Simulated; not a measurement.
The cell comes from COD entry 1528933, which wasn't checked; take it as a given geometry. The listed cell was then made from it by scaling, straining or moving an atom.

An input for MoSe2: DFT, LDA, all-electron PAW with datasets made for the crystal, scalar-relativistic.

Command: `dft run input.yaml --threads 1 --pin off --max-ram 6144MiB --backend cpu --events-out ev --progress --plain --runs-dir out` The run took 2.9 min on 1 thread of Intel(R) Xeon(R) 6975P-C (Granite Rapids), with other jobs on the host, peak memory 4.1 GiB.

```yaml
crystal:
  lattice:
    - [1.5718577554, 0.8692190799, 6.4380367996]
    - [-1.7201441372, 0.9021390989, 6.4709568186]
    - [-0.0456336182, -1.9652781789, 6.4830063818]
  atoms:
    - { symbol: Mo, position: [0.6667, 0.6667, 0.6667] }
    - { symbol: Se, position: [0.2503666667, 0.2503666667, 0.2503666667] }
    - { symbol: Se, position: [0.4167, 0.4167, 0.4167] }
kpoints:
  mp_grid: { grid: [13, 13, 13] }
scf:
  occupations: { method: fermi_dirac, width: 0.08 }
hamiltonian:
  xc: lda
  pseudopotentials: { kind: all_electron, datasets: crystal }
output:
  forces: true
  stress: true
  eigenvalues: true
  efg: { contact_densities: true }
```

The results part of the log:

```
SCF 1 converged in 12 iterations: F = -242146.871334 eV  dr2 = 6.60e-8
  Residual-converged pass: ⟨swp⟩=3.9  Hψ=38958  notcnv=0  max |occ|·‖R‖ = 6.4e-6 eV (tolerance 6.5e-6 eV)  dr2=6.78e-8  dr2_onsite=1.40e-8  max |Δocc| = 7.1e-9
  greatest PAW one-centre occupation: 0.673 electrons in one spin orbital (limit 2), on the Se atom at site 2 (counted from 0), in its partial waves of l = 0
SCF converged after 12 iterations
Free energy (F): -242146.871334 eV
Harris-Foulkes:  -242146.871334 eV  (|F-HF|=6.09e-8)
Internal energy: -242146.871185 eV  (E = F + TS)
E sigma→0 (E₀):  -242146.871259 eV
Entropy (-TS):   -0.000149 eV (-0.050 meV/atom)
Past the cutoff: the bands carry plane waves up to 1.75 times it, of which those up to 1.5 times it add -0.000081 eV an atom, each by itself; the spheres take 0.000059 eV an atom off the energy for waves past 1.75 times it
By the cutoff:   a pressure is off by up to 0.005 GPa (1.2 times the spheres' own share and the shells' term, over an atom's volume, and 0.004 GPa: a bound that held against runs at twice the plane waves)
Past the cutoffs: a stress includes 0.0013 GPa for waves and charges beyond them, in addition to the slope of what the spheres take
In the spheres:  the bands' charges fall short by 4.3e-7 e at most (sound up to 1e-3), those of shells solved beside the bands by 4.0e-7 e (sound up to 5e-4)
Fermi energy:    13.645738 eV
--- Per-component energies (eV) ---
  The terms above E_closure are by the made datasets' own strengths, without shells solved beside the bands.
--- Forces (eV/Å), atoms counted from 1 ---
  atom   1  Mo    -0.19032257    -0.00092795     0.07578546
  atom   2  Se    -0.19195263    -0.29166447    -0.61232859
  atom   3  Se     0.38226763     0.29258830     0.53656167
  max |Σ_I F_I| component: 1.85e-5 eV/Å
--- Stress (GPa, compression-positive) ---
       -1.092556       1.536281       2.645486
        1.536281      -1.109256       2.612854
        2.645486       2.612854       3.759261
  P = ⅓ Tr σ = 0.5191 GPa (5.191 kbar)
  It holds what live shells' own plane waves past their cutoff add
--- PAW observables at the nuclei: V_zz in 10²¹ V/m², potentials from the cell's mean, atoms counted from 1 ---
  atom   1  Mo V_zz =    -8.690996   η = 0.1916   by run symmetry: allowed
            electrostatic potential = -6348.894929 V   contact ρ = 592749.677705 e/Å³
  atom   2  Se V_zz =   -11.324129   η = 0.1338   by run symmetry: allowed
            electrostatic potential = -4710.482491 V   contact ρ = 261697.388643 e/Å³
  atom   3  Se V_zz =   -11.631097   η = 0.1340   by run symmetry: allowed
            electrostatic potential = -4710.482149 V   contact ρ = 261697.436152 e/Å³
--- Band table (eV; the first three rows and the last of 1099) ---
  k-point 0: bands = ["-1.8027", "-0.3331", "6.6417", "10.2624", "10.4755", "11.3925", "11.4479", "12.2029", "12.4286", "15.5575", "15.7130", "16.0544", "16.2233"]
  k-point 1: bands = ["-1.7183", "-0.2974", "6.7459", "10.1326", "10.4819", "11.0812", "11.2806", "12.2093", "12.5852", "15.4437", "15.6741", "15.7711", "16.0456"]
  k-point 2: bands = ["-1.4751", "-0.1948", "7.0312", "9.6391", "10.4146", "10.7133", "10.9488", "12.1793", "12.5313", "14.9156", "15.4069", "15.7097", "16.0894"]
  k-point 1098: bands = ["0.1059", "0.4059", "6.9214", "7.9420", "8.7405", "9.6594", "11.1446", "11.9523", "12.0579", "14.6803", "15.0812", "16.6135", "16.7949"]
```
